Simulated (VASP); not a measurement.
The system is BaSn2.

```xyz
3
Lattice="4.6520 0.0000 0.0000 -2.3260 4.0288 0.0000 0.0000 0.0000 5.5460" Properties=species:S:1:pos:R:3 pbc="T T T"
Ba    0.0000    0.0000    2.7730
Sn    2.3260    1.3429    4.9744
Sn    0.0000    2.6858    0.5716
```

* Program: VASP 6.6.1
* Task: relaxation of cell and atoms
* Functional: RPBE
* Potentials or basis: VASP PAW PBE potentials, release 64 (Ba_sv, Sn_d)
* Cutoff: 600 eV
* k mesh: 9 × 9 × 6
* Occupations: gaussian, width 0.03 eV
* Spin: no spin polarisation

At the start: pressure 3.6 GPa; volume 34.65 Å³/atom.

How do energy, volume and symmetry change on relaxing?

Over 7 steps the energy falls by 37.3 meV/atom and the volume is 38.19 Å³/atom (+10.2 %); space group P-3m1 (No. 164, to 0.05 Å).

The path:
```csv
step,energy change (eV),largest force (eV/Å),pressure (GPa),volume (Å³)
1,0.0000,0.0861,3.65,103.94
2,-0.1090,0.0488,-0.45,116.26
3,-0.1116,0.0302,0.03,114.42
4,-0.1116,0.0328,-0.03,114.64
5,-0.1117,0.0201,0.01,114.51
6,-0.1118,0.0105,0.05,114.41
7,-0.1118,0.0028,0.01,114.56
```

Final structure:
```cif
data_structure
_symmetry_space_group_name_H-M 'P 1'
_symmetry_Int_Tables_number 1
_cell_length_a 4.8153
_cell_length_b 4.8153
_cell_length_c 5.7051
_cell_angle_alpha 90.000
_cell_angle_beta 90.000
_cell_angle_gamma 120.000
_cell_volume 114.56
loop_
_atom_site_label
_atom_site_type_symbol
_atom_site_fract_x
_atom_site_fract_y
_atom_site_fract_z
_atom_site_occupancy
Ba1 Ba 0.00000 0.00000 0.50000 1
Sn1 Sn 0.66667 0.33333 0.89700 1
Sn2 Sn 0.33333 0.66667 0.10300 1
```

Caveat: the PAW data sets were made with another functional, which shifts forces and pressure a little; the volume moved by +10 % from the deposited cell, more than functionals usually miss.

The RPBE cell relaxation behind this (3 atoms in its input) took 12 min on one MPI rank of Intel Xeon Platinum 8259CL (Skylake/Cascade Lake). Launch command: `mpirun -np 1 vasp_std > vasp.out`. The host was shared with other jobs.
